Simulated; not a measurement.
I need a cohesive energy from free atoms of CsH and its free atoms. Use the program's Python interface. Level of theory (first run): PBEsol, PAW, cutoff 500 eV, 6×6×6 k-points, Fermi-Dirac smearing of 0.02 eV, D3BJATM dispersion.

`cohesive_csh.py`:
```python
from collections import Counter

import dft as az


def counts(outcome):
    return Counter(site.symbol for site in outcome.lattice.sites)

UNPAIRED = {"Cs": 1, "H": 1}  # unpaired electrons of the free atoms


def ground_state(name, crystal):
    calc = (
        crystal.calculation()
        .functional("pbesol", dispersion="d3bjatm")
        .basis(500)
        .kpoints(spacing=0.3)
        .occupations("fermi_dirac", width=0.02)
    )
    if name.endswith(" atom"):
        calc = calc.kpoints(1, 1, 1).occupations("fermi_dirac", width=0.01)
        if UNPAIRED[name.split()[0]]:
            calc = calc.spin("collinear")
        return calc.run(threads=1, backend="cpu")
    calc = calc.relax(force_tolerance=0.01, max_steps=60, cell=True)
    return calc.run(threads=1, backend="cpu")

phases = {}
csh = (
    az.Lattice.fcc(6.376)
    .space_group(225)
    .atom("Cs", (0.0, 0.0, 0.0))
    .atom("H", (0.5, 0.0, 0.0))
    .primitive()
)
phases["CsH"] = csh
for element, moment in UNPAIRED.items():
    phases[f"{element} atom"] = az.Lattice.orthorhombic(9.0, 9.5, 10.0).atom(element, (0.5, 0.5, 0.5), moment=moment or None)

done = {}
for name, crystal in phases.items():
    done[name] = ground_state(name, crystal)
    print(f"{name}: {done[name].report['energy_sigma0_ev']:.4f} eV, {len(done[name].lattice.sites)} atoms")

print({element: round(done[f"{element} atom"].report["magnetization_mub"], 2) for element in UNPAIRED}, "muB on the free atoms")
solid = done["CsH"]
n = counts(solid)
binding = (sum(k * done[f"{e} atom"].report["energy_sigma0_ev"] for e, k in n.items()) - solid.report["energy_sigma0_ev"]) / sum(n.values())
print(f"cohesive energy {binding:.3f} eV/atom = {96.4853 * binding:.0f} kJ/mol of atoms (no zero-point energy)")
```

`python cohesive_csh.py` gives:
```text
CsH: -5602.0717 eV, 2 atoms
Cs atom: -5585.3077 eV, 1 atoms
H atom: -13.2985 eV, 1 atoms
{'Cs': 1.0, 'H': 1.0} muB on the free atoms
cohesive energy 1.733 eV/atom = 167 kJ/mol of atoms (no zero-point energy)
```

Absolute energies stand on the zero of these potentials, so only differences at equal settings mean something. The magnetic order follows from the starting moments and needn't be the lowest. Energy and stress may still move on a finer k-point mesh. The cells come from databases of deposited and of computed structures, and not all need be stable phases. Free atoms in a box carry small image and symmetry errors, and spin-orbit coupling is left out. Hardware and time: 39 s on 1 thread of Arm Neoverse V2 (shared host), peak memory 0.86 GiB.
